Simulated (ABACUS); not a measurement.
Runs of ABACUS 3.10.1 on CaC2. Symmetry: I4/mmm, No. 139, tetragonal system. Conventional cell: a = 3.869 Å, b = 3.869 Å, c = 6.404 Å, α = 90.00°, β = 90.00°, γ = 90.00°. Around Ca (site symmetry 4/mmm) lie 10 C at 2.58 to 2.81 Å. C (site symmetry 4mm) is surrounded by 1 C at 1.25 Å. The cell comes from a database or a generator and needn't be the stable form of this composition.

```csv
task,level,potentials or basis,k mesh,symmetry key,threshold of the eigensolver,path,points for each segment of the path,gap on the mesh (eV),pressure (GPa),V0 of scaled cells (Å³/atom),B0 (GPa),largest force (eV/Å)
equation of state,PBEsol,"PseudoDojo NC SR 0.4.1 PBEsol standard, plane waves",10 × 10 × 10,1,-,-,-,-,-,15.78,(c),-
equation of state,LDA,"PseudoDojo NC SR 0.4.1 LDA stringent, plane waves",8 × 8 × 8,1,-,-,-,-,-,15.30,104,-
single point,LDA,"PseudoDojo NC SR 0.4.1 LDA stringent, plane waves",8 × 8 × 8,1,-,-,-,1.17,(b),-,-,0.32
single point,PBEsol,"PseudoDojo NC SR 0.4.1 PBEsol standard, plane waves",10 × 10 × 10,1,-,-,-,1.21,-1.2,-,-,(a)
```

Alike in all rows: no spin polarisation; cell as given; cutoff (eV) 1116; smearing fermi-dirac 0.05 eV.

Estimate the missing entries.

(a) 0.76; (b) -4.2; (c) 97.

Caveats: the cell was scaled at fixed shape and fractional positions, which overstates the stiffness of a crystal with free parameters, most of all of layers and chains (some runs).

A k mesh can miss the band edges.

Not every run made on this cell is shown here.

Wall times with 3 atoms in the input, where recorded: PBEsol single point, 29 s on 4 MPI ranks of Intel Xeon Platinum 8375C (Ice Lake); LDA band structure, 70 s on 4 MPI ranks of Intel Xeon at 2.5 GHz (Skylake/Cascade Lake); PBEsol equation of state, 4.5 min on 4 MPI ranks of Intel Xeon Platinum 8175M (Skylake/Cascade Lake). The times give a sense of scale, and aren't a controlled comparison. The hosts were shared, so the times are rough.
